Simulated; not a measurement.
Write the native input for the program that does the following.

* Task: band structure
* Functional: PBEsol
* Potentials or basis: built-in PAW
* Cutoff: 420 eV (not typed: the program's choice for these potentials)
* k mesh: 7 × 7 × 7
* Occupations: fermi-dirac, width 0.05 eV
* Spin: spin-orbit coupling, no magnetisation
* Path: [["G", "X", "W", "K", "G", "L", "U", "W", "L", "K"], ["U", "X"]]
* Points for each segment of the path: 14

Crystal: Ti3In.

```
In Ti
1.0
     0.00000    3.32106    3.32106
     3.32106    0.00000    3.32106
     3.32106    3.32106    0.00000
In Ti
1 3
Direct
  0.50000 0.50000 0.50000
  0.25000 0.25000 0.25000
  0.00000 0.00000 0.00000
  0.75000 0.75000 0.75000
```

The cell comes from a database or a generator and needn't be the stable form of this composition.

These files were run (other wordings do the same):

input.yaml

```yaml
crystal:
  lattice:
    - [0.0, 3.321058, 3.321058]
    - [3.321058, 0.0, 3.321058]
    - [3.321058, 3.321058, 0.0]
  atoms:
    - { symbol: In, position: [0.5, 0.5, 0.5] }
    - { symbol: Ti, position: [0.25, 0.25, 0.25] }
    - { symbol: Ti, position: [0.0, 0.0, 0.0] }
    - { symbol: Ti, position: [0.75, 0.75, 0.75] }
hamiltonian:
  xc: pbesol
  pseudopotentials: { kind: paw_fr }
magnetization:
  noncollinear: true
  spin_orbit: true
kpoints:
  mp_grid: { grid: [7, 7, 7] }
  band_path:
    path:
      - [[0.0, 0.0, 0.0], [0.5, 0.0, 0.5], [0.5, 0.25, 0.75], [0.375, 0.375, 0.75], [0.0, 0.0, 0.0], [0.5, 0.5, 0.5], [0.625, 0.25, 0.625], [0.5, 0.25, 0.75], [0.5, 0.5, 0.5], [0.375, 0.375, 0.75]]
      - [[0.625, 0.25, 0.625], [0.5, 0.0, 0.5]]
    npoints: 14
scf:
  occupations: { method: fermi_dirac, width: 0.05 }
  n_extra_bands: 10
output:
  forces: true
  stress: true
  eigenvalues: true
  fatbands: false
```

Potentials or basis: built-in PAW.

Launch:

```console
$ dft run input.yaml --threads 2 --pin off --max-ram 5632MiB --backend cpu --events-out ev --progress --plain --runs-dir out
```

It gave:

The pressure is -5.4 GPa and the band gap on the k mesh is none (metal or under the smearing width).

Caveat: the PAW data sets come from PBE, with cores solved anew for the run's functional, which leaves a small shift of forces and pressure.

It took 72 s on 2 threads of Arm Neoverse V2 (shared host), peak memory 0.87 GiB.
